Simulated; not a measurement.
Relax this structure to zero stress and force, keeping its symmetry:

Space group I-43m (No. 217). a = 5.579 Å, b = 5.579 Å, c = 5.579 Å, α = 90.00°, β = 90.00°, γ = 90.00°
```tsv
atom	site	symmetry	x	y	z
Ge	2a	-43m	0.0000	0.0000	0.0000
F	8c	.3m	0.1773	0.1773	0.1773
```

Method: DFT PBE, scalar-relativistic, plane waves, PAW.

Plane waves to 420 eV, a k mesh through Γ of 6×6×6 on the computed 5-atom cell and Gaussian smearing (0.02 eV); no spin polarisation.

Problem. What does it relax to?

Solution. The volume rises by 2.49 Å³/atom to 19.85 Å³/atom, and the energy falls by 4.7 meV/atom. Final structure:
Space group I-43m (No. 217). a = 5.834 Å, b = 5.834 Å, c = 5.834 Å, α = 90.00°, β = 90.00°, γ = 90.00°
```json
{"atom": "Ge", "site": "2a", "symmetry": "-43m", "x": "0.0000", "y": "0.0000", "z": "0.0000"}
{"atom": "F", "site": "8c", "symmetry": ".3m", "x": "0.1696", "y": "0.1696", "z": "0.1696"}
```

The cell holds molecules, and where no dispersion correction was added their binding is poorly described.

Cost: the PBE cell relaxation behind this (5 atoms in its input) took 59 s (wall time) on one thread (processor not recorded). The program was a development build.
